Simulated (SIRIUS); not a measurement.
CaF2 (Fluorite):

```
CELL_PARAMETERS angstrom
0.00000 2.73100 2.73100
2.73100 0.00000 2.73100
2.73100 2.73100 0.00000
ATOMIC_POSITIONS crystal
Ca 0.00000 0.00000 0.00000
F 0.75000 0.75000 0.75000
F 0.25000 0.25000 0.25000
```

* Program: SIRIUS 7.12.0
* Task: single point
* Functional: PBEsol
* Potentials or basis: PseudoDojo 0.4.1 PBEsol standard (scalar relativistic)
* Cutoff: 1152 eV
* Density cutoff: 4606 eV
* k mesh: 8 × 8 × 8
* Occupations: fermi-dirac, width 0.05 eV
* Spin: no spin polarisation

On this cell: pressure -2.1 GPa; largest force zero by symmetry; band gap on the k mesh 7.14 eV.

The same run follows on a disturbed copy (atoms moved at random, drawn with an rms of 0.05 Å):

```xyz
3
Lattice="0.0000 2.7310 2.7310 2.7310 0.0000 2.7310 2.7310 2.7310 0.0000" Properties=species:S:1:pos:R:3 pbc="T T T"
Ca   -0.0491    0.0212    0.0300
F     4.1303    4.0994    4.0892
F     1.3152    1.3500    1.3442
```

Q: What does the disturbed cell give?

A: The energy moves by +7.2 meV/atom; pressure -1.8 GPa; largest force 0.370 eV/Å; band gap on the k mesh 7.12 eV.

Forces on the atoms (eV/Å):
```
Ca   0.149 -0.138 -0.189
F   -0.365  0.022  0.056
F    0.216  0.116  0.133
```

Stress tensor (GPa, compression positive):
```
-1.70  0.02  0.01
 0.02 -1.87  0.76
 0.01  0.76 -1.89
```

A k mesh can miss the band edges.

Time and hardware: of two timed runs behind this (PBEsol single point; inputs of 3 atoms), the shorter took 46 s of wall time and the longer 6.2 min, on one thread of AMD EPYC 7R43 (Zen 3) or Intel Xeon Platinum 8488C (Sapphire Rapids). The hosts were shared with other jobs, which can slow a run.
